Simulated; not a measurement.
The cell is a 20-atom cell of La₂TiZnO₆ (P2_1/c) from a materials database; cell and atoms were relaxed with r2SCAN. Space group P2_1/c (No. 14), monoclinic; a = 5.568 Å, b = 5.630 Å, c = 9.650 Å, β = 125.2° in the conventional setting, 12.36 Å³ an atom. Around La lie 8 O at 2.40–2.79 Å; around Ti lie 6 O at 1.96–1.97 Å; around Zn lie 6 O at 2.09–2.10 Å; around O lie 1 Ti at 1.97 Å and 1 Zn at 2.10 Å and 3 La at 2.43–2.79 Å; around O lie 1 Ti at 1.96 Å and 1 Zn at 2.10 Å and 3 La at 2.43–2.78 Å; around O lie 1 Ti at 1.96 Å and 1 Zn at 2.09 Å and 2 La at 2.40–2.53 Å.

```
CELL_PARAMETERS angstrom
5.56793 0.00000 -0.00001
0.00000 5.62971 0.00000
-5.56003 0.00000 7.88782
ATOMIC_POSITIONS crystal
La 0.74286 0.96120 0.75077
La 0.25714 0.46120 0.74923
La 0.25714 0.03880 0.24923
La 0.74286 0.53880 0.25077
Ti 0.50000 0.50000 0.50000
Ti 0.50000 0.00000 0.00000
Zn 0.00000 0.50000 0.00000
Zn 0.00000 0.00000 0.50000
O 0.65670 0.71922 0.95542
O 0.73733 0.20222 0.95793
O 0.17722 0.47950 0.25876
O 0.82278 0.97950 0.24124
O 0.26267 0.70222 0.54207
O 0.34330 0.21922 0.54458
O 0.65670 0.78078 0.45542
O 0.73733 0.29778 0.45793
O 0.34330 0.28078 0.04458
O 0.82278 0.52050 0.74124
O 0.26267 0.79778 0.04207
O 0.17722 0.02050 0.75876
```

4 runs of the program on this cell differ in the functional (and in the settings that go with it). Levels are in eV from each run's valence top; v1 is the last filled band, c1 the first empty one.

Run A, mean stress -1.3 GPa (compression positive):
```
point     v2     v1    c1    c2
    Γ  -0.47  -0.43  4.70  4.89
    Z  -0.27  -0.27  4.98  4.98
    D  -0.19  -0.19  4.90  4.90
```

Run B, mean stress 0.0 GPa (compression positive):
```
point     v2     v1    c1    c2
    Γ  -0.56  -0.53  3.36  3.58
    Z  -0.24  -0.24  3.62  3.62
    D  -0.16  -0.16  3.57  3.57
```

Run C, mean stress +3.5 GPa (compression positive):
```
point     v2     v1    c1    c2
    Γ  -0.54  -0.50  2.96  3.20
    Z  -0.23  -0.23  3.23  3.23
    D  -0.16  -0.16  3.18  3.18
```

Run D, mean stress -1.3 GPa (compression positive):
```
point     v2     v1    c1    c2
    Γ  -0.47  -0.43  5.45  5.65
    Z  -0.27  -0.27  5.74  5.74
    D  -0.20  -0.20  5.66  5.66
```

Q: Match the runs to PBE, r2SCAN, HSE06, PBE0.

A: A is HSE06, B is r2SCAN, C is PBE, D is PBE0. In order of the gap: PBE 2.96, r2SCAN 3.36, HSE06 4.69, PBE0 5.44 eV. The stress vanishes for r2SCAN, which relaxed the cell.

(Simulation; spin polarisation is off.)

The runs are scalar-relativistic, without spin-orbit coupling.

The stress of a hybrid is loosely converged in these runs.

The meshes of the hybrids are coarse, so their gaps aren't converged to the digits shown.

Wall-clock times with 20 atoms in the input: r2SCAN single point, 13 s; PBE band structure, 44 s; PBE relaxation, 48 s; r2SCAN relaxation, 89 s; HSE06 single point, 3.1 min; PBE0 single point, 3.6 min. They ran on one NVIDIA H100 GPU, with 2 threads of AMD EPYC 7R13 (Zen 3). The times give a sense of scale, and aren't a controlled comparison. The hosts were shared, and the program was a development build.
